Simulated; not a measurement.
PbF4 (started from an entry of an open crystallographic database) was relaxed with 3 functionals in a PAW code, cell and atoms free, the symmetry of the start kept (meshes: PBE-D3(BJ) 8×8×8, r2SCAN+rVV10 8×8×8, PBE-D4 8×8×8). Calculated for a static, non-magnetic cell.

The PBE-D4 result:
```cif
data_structure
_symmetry_space_group_name_H-M 'I4/mmm'
_symmetry_Int_Tables_number 139
_cell_length_a 4.3505
_cell_length_b 4.3505
_cell_length_c 8.1817
_cell_angle_alpha 90.000
_cell_angle_beta 90.000
_cell_angle_gamma 90.000
_cell_volume 154.85
loop_
_atom_site_label
_atom_site_type_symbol
_atom_site_symmetry_multiplicity
_atom_site_Wyckoff_symbol
_atom_site_fract_x
_atom_site_fract_y
_atom_site_fract_z
_atom_site_occupancy
Pb1 Pb 2 a 0.00000 0.00000 0.00000 1
F1 F 4 e 0.00000 0.00000 0.24330 1
F2 F 4 c 0.00000 0.50000 0.00000 1
```

The symmetry is I4/mmm (No. 139, tetragonal); conventional cell a = 4.350 Å, c = 8.182 Å, 15.49 Å³ an atom. Pb is surrounded by 6 F at 1.99–2.18 Å; F is surrounded by 1 Pb at 1.99 Å; F is surrounded by 2 Pb at 2.18 Å.

Problem. Order the functionals by the relaxed volume, smallest first.
A. PBE-D4
B. PBE-D3(BJ)
C. r2SCAN+rVV10

Solution. C (14.11 Å³/atom), A (15.49 Å³/atom), B (15.57 Å³/atom).

Problem. How does the cell change with r2SCAN+rVV10?

Solution. a = 4.276 Å, c = 7.719 Å; the volume differs by -8.9 % from PBE-D4's. Around Pb lie 6 F at 1.97–2.14 Å; around F lie 1 Pb at 1.97 Å; around F lie 2 Pb at 2.14 Å.

Problem. How does the cell change with PBE-D3(BJ)?

Solution. a = 4.353 Å, c = 8.216 Å; the volume differs by +0.5 % from PBE-D4's. Pb is surrounded by 6 F at 1.99–2.18 Å; F is surrounded by 1 Pb at 1.99 Å; F is surrounded by 2 Pb at 2.18 Å.

Wall times with 5 atoms in the input: PBE band structure, 4 s; PBE-D4 relaxation, 6.9 s; PBE-D3(BJ) relaxation, 20 s; r2SCAN+rVV10 relaxation, 67 s. They ran on 2 threads of AMD EPYC 7R13 (Zen 3). Launch command: `dft run input.yaml --threads 2 --pin off --max-ram 20275MiB --backend cpu --events-out ev --progress --plain --runs-dir out`. The times give a sense of scale, and aren't a controlled comparison. The hosts were shared with other jobs. The program was a development build.
